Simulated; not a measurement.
The system is ScS.

```
Sc S
1.0
     0.00000    2.58300    2.58300
     2.58300    0.00000    2.58300
     2.58300    2.58300    0.00000
Sc S
1 1
Cartesian
  2.5830 2.5830 2.5830
  0.0000 0.0000 0.0000
```

| Item | Value |
| --- | --- |
| Program | unnamed code |
| Task | relaxation of cell and atoms |
| Functional | revPBE |
| Dispersion | D3(BJ) |
| Potentials or basis | built-in PAW |
| Cutoff | 420 eV (not typed: the program's choice for these potentials) |
| k mesh | 9 × 9 × 9 |
| Occupations | fermi-dirac, width 0.05 eV |
| Spin | no spin polarisation |

At the start: volume 17.23 Å³/atom.

Problem. Where does the relaxation end?

Solution. It ends after 4 steps and the volume is 16.73 Å³/atom (-2.9 %); space group Fm-3m (No. 225, to 0.05 Å).

Step by step:
| step | energy change (eV) | largest force (eV/Å) | volume (Å³) |
| --- | --- | --- | --- |
| 1 | 0.0000 | 0.0000 | 34.47 |
| 2 | -0.0104 | 0.0000 | 33.38 |
| 3 | -0.0104 | 0.0000 | 33.45 |
| 4 | -0.0102 | 0.0000 | 33.45 |

Final structure:
```
CELL_PARAMETERS angstrom
0.00000 2.55741 2.55741
2.55741 0.00000 2.55741
2.55741 2.55741 0.00000
ATOMIC_POSITIONS crystal
Sc 0.50000 0.50000 0.50000
S 0.00000 0.00000 0.00000
```

Caveat: the plane-wave basis is chosen anew once the cell has moved, so the energies of steps on either side of that aren't comparable; the PAW data sets come from PBE, with cores solved anew for the run's functional, which leaves a small shift of forces and pressure.

Time and hardware: the revPBE+D3(BJ) cell relaxation behind this (2 atoms in its input) needed 2 s of wall time on 2 threads of Arm Neoverse V2, with a peak memory of 0.31 GiB. Launch command: `dft run input.yaml --threads 2 --pin off --max-ram 5632MiB --backend cpu --events-out ev --progress --plain --runs-dir out`. The host was shared, so the time is rough. The program was a development build.
